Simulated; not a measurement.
# ThTe (Pm-3m): further runs

One crystal, ThTe, is run at these levels: RPBE, PBE, revPBE; tasks: single point, relaxation of cell and atoms.

All numbers are computed with an electronic-structure code; they aren't measurements. Logs are shortened: lines on timing, memory, paths and dates and some standing lists are left out, and cuts for length are marked.

## Step 1: The cell of the first run

Symmetry: Pm-3m, No. 221, cubic system. Conventional cell: a = 3.889 Å, b = 3.889 Å, c = 3.889 Å, α = 90.00°, β = 90.00°, γ = 90.00°. Th (site symmetry m-3m) has 8 Te at 3.37 Å as nearest neighbours. Te (site symmetry m-3m) is surrounded by 8 Th at 3.37 Å.

## Step 2: Single point, RPBE (volume scaled by 1.04)

input.yaml reads:

```yaml
crystal:
  lattice:
    - [3.88850579, 0.0, 0.0]
    - [0.0, 3.88850579, 0.0]
    - [0.0, 0.0, 3.88850579]
  atoms:
    - { symbol: Th, position: [0.5, 0.5, 0.5] }
    - { symbol: Te, position: [0.0, 0.0, 0.0] }
kpoints:
  mp_grid: { grid: [7, 7, 7] }
scf:
  occupations: { method: gaussian, width: 0.1 }
hamiltonian:
  xc: rpbe
  pseudopotentials: { kind: all_electron, lapw: { basis_error: 0.001 } }
output:
  forces: true
  stress: true
  eigenvalues: true
```

Potentials or basis: all-electron LAPW, scalar-relativistic.

Started as:

```bash
> dft run input.yaml --threads 2 --pin off --max-ram 6144MiB --backend cpu --events-out ev --progress --plain --runs-dir out
```

Output:

```text
Warning: RAYON_NUM_THREADS=2 ignored (pool sized by the plan → 2); use --threads N
LAPW: plane waves up to 6.240 Å⁻¹, error target 1.0e-3 eV per atom; small_component_spin mean_spin; Te in spheres of 1.681 Å, 24 of its electrons in bands, Dirac shells []; Th in spheres of 1.686 Å, 30 of its electrons in bands, Dirac shells [] (how accurate: hamiltonian.pseudopotentials.lapw.basis_error, Limitations)
Engine: dft, x86_64-unknown-linux-gnu
Pseudopotentials: kind: all_electron
Pseudopotential: Th, LAPW, valence charge 30, lapw/all_electron/scalar/gaussian/Th, Koelling and Harmon's equation, gaussian nucleus
Pseudopotential: Te, LAPW, valence charge 24, lapw/all_electron/scalar/gaussian/Te, Koelling and Harmon's equation, gaussian nucleus
Functional definition: RPBE
  parameter kappa = 0.804
  parameter beta = 0.06672455060314922
  exchange = rpbe_x(kappa = kappa, mu = beta*pi^2/3)
  correlation = pbe_c(beta = beta)
Crystal: 2 atoms, lattice volume = 58.796 Å³
Basis set: ecut = 148.33039100079236 eV, 251 PW (Γ), exchange–correlation at level 2
Bands: 33, of which v1, the nominal top of the filled ones, is band 27 counted from 1 (26 counted from 0)
Symmetry: 48 space group operations
Space group: Pm-3m (ITA 221), of the structure as read, at distance tolerance 3.9e-5 Å
k-points: 20 of 343
Non-local potential: Th, projectors of the file, none
Non-local potential: Te, projectors of the file, none
Initial density: superposition of atomic densities (chi_scale 0.1, normalization cell, long waves kept (reshape's long-wave potential 0.00 eV rms))
Initial wavefunctions: plane waves of lowest kinetic energy (no species holds an atomic orbital)
Functional: x = rpbe, c = pbe(β = 0.06672455060314922)
iter 1 solved again at ethr=9.52e-5 eV; its pass at ethr=1.00e-1 eV (dr2=5.14e-2 eV) is discarded
SCF iter   1: F=—  HF=-904216.306409 eV  |F-HF|=—  |Δ(HF+E_count)|=         —  Δρ=8.47e-3  dr2=5.16e-2  ethr=9.52e-5  ⟨swp⟩=3.0  Hψ=4474  notcnv=0
preconditioner: auto → Resta (q_TF=auto, 2.690 Å⁻¹)  ε∞=4.2  [insulator: Δε(μ)=0.130 eV  Ē_g=10.908 eV  σ=0.100 eV  W_gap=0.64  n_scr=18 (ndim 8)  ℏωp=19.4 eV  f_vac=0.000  D(μ)=1.50/eV (n_scr^D=6)  ε∞_Penn≈4.2]
SCF iter   2: F=—  HF=-904216.275223 eV  |F-HF|=—  |Δ(HF+E_count)|=   3.12e-2  Δρ=6.70e-3  dr2=3.04e-2  ethr=9.52e-5  ⟨swp⟩=2.9  Hψ=2247  notcnv=0
preconditioner: auto → Kerker (q_TF=auto, 2.690 Å⁻¹)  [metal: Δε(μ)=0.086 eV  Ē_g=11.222 eV  σ=0.100 eV  W_gap=0.46  n_scr=18 (ndim 8)  ℏωp=19.4 eV  f_vac=0.000  D(μ)=1.22/eV (n_scr^D=6)]
SCF iter   3: F=—  HF=-904216.272313 eV  |F-HF|=—  |Δ(HF+E_count)|=   2.91e-3  Δρ=4.85e-3  dr2=1.44e-2  ethr=5.63e-5  ⟨swp⟩=2.0  Hψ=2108  notcnv=0
SCF iter   4: F=—  HF=-904216.278055 eV  |F-HF|=—  |Δ(HF+E_count)|=         —  Δρ=1.46e-3  dr2=2.15e-3  ethr=2.66e-5  ⟨swp⟩=2.0  Hψ=2109  notcnv=0
the basis was enlarged: its passes take 293.8 KiB over the memory plan, 2 of 2 planned eigensolver slots
SCF iter   5: F=—  HF=-904216.278652 eV  |F-HF|=—  |Δ(HF+E_count)|=   5.97e-4  Δρ=5.80e-4  dr2=4.11e-4  ethr=3.97e-6  ⟨swp⟩=2.1  Hψ=2110  notcnv=0
SCF iter   6: F=—  HF=-904216.278667 eV  |F-HF|=—  |Δ(HF+E_count)|=   1.52e-5  Δρ=2.72e-4  dr2=1.28e-4  ethr=7.62e-7  ⟨swp⟩=2.8  Hψ=2130  notcnv=0
SCF iter   7: F=—  HF=-904216.278640 eV  |F-HF|=—  |Δ(HF+E_count)|=   2.74e-5  Δρ=1.77e-4  dr2=5.07e-5  ethr=2.38e-7  ⟨swp⟩=2.0  Hψ=2108  notcnv=0
iter 8 solved again at ethr=4.38e-9 eV; its pass at ethr=9.39e-8 eV (dr2=2.37e-6 eV) is discarded
SCF iter   8: F=—  HF=-904216.278620 eV  |F-HF|=—  |Δ(HF+E_count)|=   1.99e-5  Δρ=4.75e-5  dr2=2.37e-6  ethr=4.38e-9  ⟨swp⟩=2.0  Hψ=3456  notcnv=0
SCF iter   9: F=—  HF=-904216.278620 eV  |F-HF|=—  |Δ(HF+E_count)|=   1.38e-7  Δρ=1.80e-5  dr2=1.77e-7  ethr=4.38e-9  ⟨swp⟩=2.0  Hψ=2108  notcnv=0
SCF iter  10: F=-904216.278620 eV  HF=-904216.278620 eV  |F-HF|=5.82e-10  |Δ(HF+E_count)|=   3.19e-8  Δρ=5.11e-6  dr2=1.83e-8  ethr=3.28e-10  ⟨swp⟩=2.1  Hψ=2111  notcnv=0
SCF 1 converged in 10 iterations: F = -904216.278620 eV  dr2 = 1.83e-8
SCF converged after 10 iterations
Free energy (F): -904216.278620 eV
Harris-Foulkes:  -904216.278620 eV  (|F-HF|=5.82e-10)
Internal energy: -904216.272072 eV  (E = F + TS)
E sigma→0 (E₀):  -904216.275346 eV
Entropy (-TS):   -0.006548 eV (-3.274 meV/atom)
Fermi energy:    19.216607 eV
--- Per-component energies (eV) ---
  E_band       = -3073.953523
  E_kinetic    = 1054195.771905
  E_xc         = -17257.976259
  E_electrostatic = -1941154.067717  (all electrons and nuclei)
  E_smearing   = -0.006548  (= −TS)
  E_closure    = 0.000000  (closes the sum)
  E_atoms      = -904204.605234  (free atoms, spherical and without spin; not in F)
  Σ components = -904216.278620   (vs F -904216.278620, Δ=0.00e0)
  Basis errors (estimates in eV, not in F): energy 3.7e-4 per atom: plane waves 3.3e-4 (1.7e-4 summed), levels above the bands 8.0e-125, relativity 3.9e-8, radial functions 4.4e-5, core shells 2.3e-8; eigenvalues (radial functions only) 1.4e-6; not estimated: angular momenta, meshes, grids; target (lapw.basis_error) 1.0e-3; muffin-tin radii Te 1.681 Å, Th 1.686 Å
--- Forces (eV/Å), atoms counted from 1 ---
  atom   1  Th     0.00000000    -0.00000000     0.00000000
  atom   2  Te    -0.00000000     0.00000000     0.00000000
  max |Σ_I F_I| component: 1.08e-30 eV/Å
--- Stress (GPa, compression-positive) ---
       -0.488043       0.000000       0.000000
        0.000000      -0.488043      -0.000000
        0.000000      -0.000000      -0.488043
  P = ⅓ Tr σ = -0.4880 GPa (-4.880 kbar)
--- Band table (eV; the first three rows and the last of 20) ---
  k-point 0: bands = ["-257.4410", "-165.2412", "-165.2412", "-165.2412", "-141.1793", "-91.1967", "-91.1967", "-91.1967", "-65.8352", "-65.8352", "-65.8352", "-65.7948", "-65.7948", "-21.1873", "-18.4992", "-18.4992", "-18.4992", "-18.4957", "-18.4957", "1.1363", "1.1363", "1.1363", "6.1366", "17.0316", "17.0316", "17.0316", "17.0875", "17.0875", "20.3015", "20.3033", "20.3033", "20.3033", "20.7200"]
  k-point 1: bands = ["-257.4410", "-165.2412", "-165.2412", "-165.2412", "-141.1793", "-91.1967", "-91.1967", "-91.1967", "-65.8352", "-65.8352", "-65.8352", "-65.7948", "-65.7948", "-21.1821", "-18.4995", "-18.4995", "-18.4991", "-18.4957", "-18.4946", "0.9567", "1.1530", "1.1530", "6.3882", "15.6148", "16.8792", "16.8792", "17.2069", "17.9493", "20.1817", "20.2827", "20.2827", "20.6680", "21.0988"]
  k-point 2: bands = ["-257.4410", "-165.2412", "-165.2412", "-165.2412", "-141.1793", "-91.1967", "-91.1967", "-91.1967", "-65.8352", "-65.8352", "-65.8352", "-65.7948", "-65.7947", "-21.1703", "-18.5002", "-18.5002", "-18.4991", "-18.4956", "-18.4921", "0.5952", "1.1909", "1.1909", "6.9704", "13.9528", "16.5367", "16.5367", "17.5345", "19.1664", "19.8351", "20.2829", "20.2829", "20.5680", "21.1017"]
  k-point 19: bands = ["-257.4410", "-165.2412", "-165.2412", "-165.2412", "-141.1793", "-91.1967", "-91.1967", "-91.1967", "-65.8352", "-65.8352", "-65.8352", "-65.7945", "-65.7945", "-21.1107", "-18.5023", "-18.5023", "-18.5019", "-18.4870", "-18.4870", "0.6859", "0.6994", "0.6994", "7.8120", "13.5678", "13.5678", "13.8762", "20.2101", "20.2967", "20.2967", "20.9021", "20.9262", "20.9262", "20.9504"]
```

Wall time 3.5 s (2 threads of AMD EPYC 7R43 (Zen 3), shared host); peak memory 0.32 GiB.

What came out:

```yaml
Free_energy: -904216.2786 eV
Pressure: -0.5 GPa
Band_gap_on_the_k_mesh: none (metal or under the smearing width)
```

Caveat: spin-orbit coupling is left out, which moves the levels of the heavy elements.

## Step 3: Single point, PBE (volume scaled by 1.04)

Changes to input.yaml since step 2:

```diff
@@ -11,5 +11,5 @@
 scf:
-  occupations: { method: gaussian, width: 0.1 }
+  occupations: { method: gaussian, width: 0.02 }
 hamiltonian:
-  xc: rpbe
+  xc: pbe
   pseudopotentials: { kind: all_electron, lapw: { basis_error: 0.001 } }
```

Potentials or basis: all-electron LAPW, scalar-relativistic.

Started as:

```bash
> dft run input.yaml --threads 2 --pin off --max-ram 6144MiB --backend cpu --events-out ev --progress --plain --runs-dir out
```

Run time: 3.3 s. Hardware: 2 threads of AMD EPYC 7R43 (Zen 3), shared host; peak memory 0.33 GiB.

The run converged. Its results:

* Free energy: -904189.3254 eV
* Pressure: -2.0 GPa
* Band gap on the k mesh: none (metal or under the smearing width)

Levels at points of the mesh, in eV from the Fermi level:
```csv
k point,band 25,band 26,band 27,band 28,band 29,band 30
"(0.00, 0.00, 0.00)",-2.22,-2.22,-2.17,-2.17,1.00,1.05
```

Caveat: spin-orbit coupling is left out, which moves the levels of the heavy elements.

## Step 4: Relaxation of cell and atoms, revPBE (volume scaled by 1.04)

Changes to input.yaml since step 3:

```diff
@@ -11,5 +11,5 @@
 scf:
-  occupations: { method: gaussian, width: 0.02 }
+  occupations: { method: fermi_dirac, width: 0.1 }
 hamiltonian:
-  xc: pbe
+  xc: revpbe
   pseudopotentials: { kind: all_electron, lapw: { basis_error: 0.001 } }
@@ -18,2 +18,5 @@
   stress: true
-  eigenvalues: true
+relax:
+  f_tol: 0.005
+  max_steps: 60
+  cell: {}
```

Started as:

```bash
> dft run input.yaml --threads 2 --pin off --max-ram 6144MiB --backend cpu --events-out ev --progress --plain --runs-dir out
```

Wall time 9.7 s (2 threads of AMD EPYC 7R43 (Zen 3), shared host); peak memory 0.34 GiB.

The run converged. Its results:

- Free energy: -904208.5543 eV
- Relaxed volume: 29.06 Å³/atom
- Relaxed cell: a = 3.874 Å, b = 3.874 Å, c = 3.874 Å, α = 90.00°, β = 90.00°, γ = 90.00°
- Space group after relaxing (to 0.05 Å): Pm-3m (No. 221)
- Energy gained by relaxing: 1.0 meV/atom
- Ionic steps: 4
- Pressure after relaxing: 0.0 GPa

The path:
| step | energy change (eV) | largest force (eV/Å) | volume (Å³) |
| --- | --- | --- | --- |
| 1 | 0.0000 | 0.0000 | 58.80 |
| 2 | -0.0004 | 0.0000 | 57.51 |
| 3 | -0.0020 | 0.0000 | 58.12 |
| 4 | -0.0020 | 0.0000 | 58.12 |

Final structure:
```cif
data_structure
_symmetry_space_group_name_H-M 'P 1'
_symmetry_Int_Tables_number 1
_cell_length_a 3.8735
_cell_length_b 3.8735
_cell_length_c 3.8735
_cell_angle_alpha 90.000
_cell_angle_beta 90.000
_cell_angle_gamma 90.000
_cell_volume 58.12
loop_
_atom_site_label
_atom_site_type_symbol
_atom_site_fract_x
_atom_site_fract_y
_atom_site_fract_z
_atom_site_occupancy
Th1 Th 0.50000 0.50000 0.50000 1
Te1 Te 0.00000 0.00000 0.00000 1
```

Caveat: spin-orbit coupling is left out, which moves the levels of the heavy elements.

## Step 5: The runs side by side

| task | level | cell | cutoff (eV) | smearing | gap on the mesh (eV) | pressure (GPa) |
| --- | --- | --- | --- | --- | --- | --- |
| single point | RPBE | volume scaled by 1.04 | 148 | gaussian 0.1 eV | none | -0.5 |
| single point | PBE | volume scaled by 1.04 | 148 | gaussian 0.02 eV | none | -2.0 |
| relaxation of cell and atoms | revPBE | relaxed from: volume scaled by 1.04 | - | fermi-dirac 0.1 eV | - | 0.0 |

Alike in all rows: potentials or basis all-electron LAPW, scalar-relativistic; no spin polarisation; k mesh 7 × 7 × 7; basis error allowed 0.001 eV/atom.

Caveats: spin-orbit coupling is left out, which moves the levels of the heavy elements.

Compare energies only between runs with the same functional and basis.
